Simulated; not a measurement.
CuPd:

```
Pd Cu
1.0
     1.51733   -2.19697    0.00000
     1.51733    2.19697    0.00000
     0.00000    0.00000    4.18800
Pd Cu
1 1
Direct
  0.50000 0.50000 0.50000
  0.00000 0.00000 0.00000
```

The cell comes from a database or a generator and needn't be the stable form of this composition.

Base run:

```yaml
Program: an electronic-structure code
Functional: PBEsol
Potentials_or_basis: all-electron LAPW, scalar-relativistic
Cutoff: 297 eV
Density_cutoff: 1186 eV
Basis_error_allowed: 0.001 eV/atom
k_mesh: 11 × 11 × 7
Occupations: fermi-dirac, width 0.05 eV
Spin: no spin polarisation
```

Its results: pressure -8.5 GPa.

Question: After a change of settings the same cell gave: pressure -2.0 GPa. Which change was it?
A. potentials or basis from all-electron LAPW, scalar-relativistic to all-electron LAPW, non-relativistic
B. functional from PBEsol to r2SCAN
C. functional from PBEsol to LDA
D. potentials or basis from all-electron LAPW, scalar-relativistic to all-electron LAPW, inner shells corrected to Dirac's equation

Answer: A.

Caveats: relativity is left out, which matters for the heavier elements (some runs).

Not every run made on this cell is shown here.

Run times: 7 timed runs behind this (inputs of 2 atoms) took 34 s to 2.4 min of wall time each (median 40 s), on one thread of Intel Xeon Platinum 8488C (Sapphire Rapids) or Intel Xeon at 2.5 GHz (Skylake/Cascade Lake). The hosts were shared with other jobs. The program was a development build.
